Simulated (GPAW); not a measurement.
Set up this calculation in GPAW 26.7.0, as an ASE script.

```
Task                : equation of state
Functional          : PBE
Dispersion          : D4
Potentials or basis : GPAW PAW data sets (gpaw-data 1.2.1)
Cutoff              : 600 eV
Basis               : pw
k mesh              : 6 × 6 × 6
Occupations         : fermi-dirac, width 0.05 eV
Spin                : collinear spin, ferromagnetic start
Starting moments    : [0.0, 4.0] μB
Maxiter             : 150
Eos scales          : [0.94, 0.96, 0.98, 1.0, 1.02, 1.04, 1.06]
```

The structure of MnSe lies in MnSe.cif:

```cif
data_MnSe
_cell_length_a 5.82000000
_cell_length_b 5.82000000
_cell_length_c 5.82000000
_cell_angle_alpha 90.00000000
_cell_angle_beta 90.00000000
_cell_angle_gamma 90.00000000
_space_group_name_H-M_alt 'F-43m'
_space_group_name_Hall 'F -4 2 3'
_space_group_IT_number 216
loop_
_space_group_symop_operation_xyz
'x,y,z'
'y,-x,-z'
'-x,-y,z'
'-y,x,-z'
'x,-y,-z'
'y,x,z'
'-x,y,-z'
'-y,-x,z'
'z,x,y'
'-z,y,-x'
'z,-x,-y'
'-z,-y,x'
'-z,x,-y'
'z,y,x'
'-z,-x,y'
'z,-y,-x'
'y,z,x'
'-x,-z,y'
'-y,z,-x'
'x,-z,-y'
'-y,-z,x'
'x,z,y'
'y,-z,-x'
'-x,z,-y'
'x,y+1/2,z+1/2'
'y,-x+1/2,-z+1/2'
'-x,-y+1/2,z+1/2'
'-y,x+1/2,-z+1/2'
'x,-y+1/2,-z+1/2'
'y,x+1/2,z+1/2'
'-x,y+1/2,-z+1/2'
'-y,-x+1/2,z+1/2'
'z,x+1/2,y+1/2'
'-z,y+1/2,-x+1/2'
'z,-x+1/2,-y+1/2'
'-z,-y+1/2,x+1/2'
'-z,x+1/2,-y+1/2'
'z,y+1/2,x+1/2'
'-z,-x+1/2,y+1/2'
'z,-y+1/2,-x+1/2'
'y,z+1/2,x+1/2'
'-x,-z+1/2,y+1/2'
'-y,z+1/2,-x+1/2'
'x,-z+1/2,-y+1/2'
'-y,-z+1/2,x+1/2'
'x,z+1/2,y+1/2'
'y,-z+1/2,-x+1/2'
'-x,z+1/2,-y+1/2'
'x+1/2,y,z+1/2'
'y+1/2,-x,-z+1/2'
'-x+1/2,-y,z+1/2'
'-y+1/2,x,-z+1/2'
'x+1/2,-y,-z+1/2'
'y+1/2,x,z+1/2'
'-x+1/2,y,-z+1/2'
'-y+1/2,-x,z+1/2'
'z+1/2,x,y+1/2'
'-z+1/2,y,-x+1/2'
'z+1/2,-x,-y+1/2'
'-z+1/2,-y,x+1/2'
'-z+1/2,x,-y+1/2'
'z+1/2,y,x+1/2'
'-z+1/2,-x,y+1/2'
'z+1/2,-y,-x+1/2'
'y+1/2,z,x+1/2'
'-x+1/2,-z,y+1/2'
'-y+1/2,z,-x+1/2'
'x+1/2,-z,-y+1/2'
'-y+1/2,-z,x+1/2'
'x+1/2,z,y+1/2'
'y+1/2,-z,-x+1/2'
'-x+1/2,z,-y+1/2'
'x+1/2,y+1/2,z'
'y+1/2,-x+1/2,-z'
'-x+1/2,-y+1/2,z'
'-y+1/2,x+1/2,-z'
'x+1/2,-y+1/2,-z'
'y+1/2,x+1/2,z'
'-x+1/2,y+1/2,-z'
'-y+1/2,-x+1/2,z'
'z+1/2,x+1/2,y'
'-z+1/2,y+1/2,-x'
'z+1/2,-x+1/2,-y'
'-z+1/2,-y+1/2,x'
'-z+1/2,x+1/2,-y'
'z+1/2,y+1/2,x'
'-z+1/2,-x+1/2,y'
'z+1/2,-y+1/2,-x'
'y+1/2,z+1/2,x'
'-x+1/2,-z+1/2,y'
'-y+1/2,z+1/2,-x'
'x+1/2,-z+1/2,-y'
'-y+1/2,-z+1/2,x'
'x+1/2,z+1/2,y'
'y+1/2,-z+1/2,-x'
'-x+1/2,z+1/2,-y'
loop_
_atom_site_label
_atom_site_type_symbol
_atom_site_symmetry_multiplicity
_atom_site_Wyckoff_symbol
_atom_site_fract_x
_atom_site_fract_y
_atom_site_fract_z
_atom_site_occupancy
Se1 Se 4 c 0.2500000000 0.2500000000 0.2500000000 1
Mn1 Mn 4 a 0.0000000000 0.0000000000 0.0000000000 1
```

The input as run:

run.py

```python
import spglib
from ase import Atoms
from ase.calculators.mixing import SumCalculator
from ase.eos import EquationOfState
from ase.io import Trajectory, read
from ase.units import GPa
from dftd4.ase import DFTD4
from gpaw import GPAW, PW

atoms = read('MnSe.cif')
cell, positions, numbers = spglib.find_primitive(
    (atoms.cell[:], atoms.get_scaled_positions(), atoms.numbers), symprec=1e-4)
atoms = Atoms(numbers, cell=cell, scaled_positions=positions, pbc=True)
atoms.set_initial_magnetic_moments([0.0, 4.0])

traj = Trajectory('eos.traj', 'w')
volumes, energies = [], []
for x in [0.94, 0.96, 0.98, 1.0, 1.02, 1.04, 1.06]:
    a = atoms.copy()
    a.set_cell(atoms.cell * x**(1 / 3), scale_atoms=True)
    calc = GPAW(mode=PW(600),
                xc='PBE',
                kpts={'size': (6, 6, 6), 'gamma': True},
                occupations={'name': 'fermi-dirac', 'width': 0.05},
                nbands=21,
                convergence={'density': 1e-05, 'energy': 1e-05},
                maxiter=150,
                txt=f'eos-{x:.2f}.txt')
    a.calc = SumCalculator([calc, DFTD4(method='pbe')])
    energies.append(a.get_potential_energy())
    volumes.append(a.get_volume())
    p = -a.get_stress()[:3].mean() / GPa
    calc.write(f'eos-{x:.2f}.gpw')
    traj.write(a)
    print(f'{x:.2f} {volumes[-1]:10.4f} A^3 {energies[-1]:14.6f} eV {p:9.3f} GPa', flush=True)

v0, e0, B = EquationOfState(volumes, energies, eos='birchmurnaghan').fit()
print(f'V0 = {v0:.4f} A^3, E0 = {e0:.6f} eV, B0 = {B / GPa:.2f} GPa')
```

Potentials or basis: GPAW PAW data sets (gpaw-data 1.2.1), pw.

Launch:

```sh
$ OMP_NUM_THREADS=1 python run.py
```

Results of the run:

The equilibrium volume is 24.67 Å³/atom and the bulk modulus is 39 GPa. The pressure derivative of the bulk modulus is 3.5 (rough: it moves with the points fitted).

It took 93 s on 1 thread of Intel(R) Xeon(R) 6975P-C (Granite Rapids), with other jobs on the host, peak memory 0.32 GiB.
